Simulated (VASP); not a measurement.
Runs of VASP 6.6.1 on Be2B. Symmetry: Fm-3m, No. 225, cubic system. The conventional cell has a = 4.670 Å, b = 4.670 Å, c = 4.670 Å, α = 90.00°, β = 90.00°, γ = 90.00°. Be (site symmetry -43m) has 4 B at 2.02 Å as nearest neighbours. Around B (site symmetry m-3m) lie 8 Be at 2.02 Å. 

```csv
task,cell,k mesh,cutoff (eV),mesh quality,gap on the mesh (eV),pressure (GPa)
relaxation of cell and atoms,relaxed,8 × 8 × 8,600,not flagged,none,0.1
single point,"Fm-3m, 7.93 Å³/atom",8 × 8 × 8,520,not flagged,none,(a)
single point,"Fm-3m, 7.95 Å³/atom",16 × 16 × 16,520,not flagged,none,0.2
single point,"Fm-3m, 8.49 Å³/atom",6 × 6 × 6,520,coarse,none,-8.4
```

Alike in all rows: level PBE; potentials or basis VASP PAW PBE potentials, release 64 (Be, B); no spin polarisation; smearing gaussian 0.1 eV.

Q: Fill in the values left out.

A: (a) 0.5.

Caveats: some runs use coarse meshes.

A gap of «none» marks a metal or a gap under the smearing width.

Wall time of the runs with 3 atoms in the input: PBE single point (3 runs), 3.1 to 12 s each; PBE cell relaxation, 7.2 s. They ran on one MPI rank of Intel Xeon 6975P-C (Granite Rapids). This isn't a like-for-like benchmark. The hosts were shared with other jobs, which can slow a run.
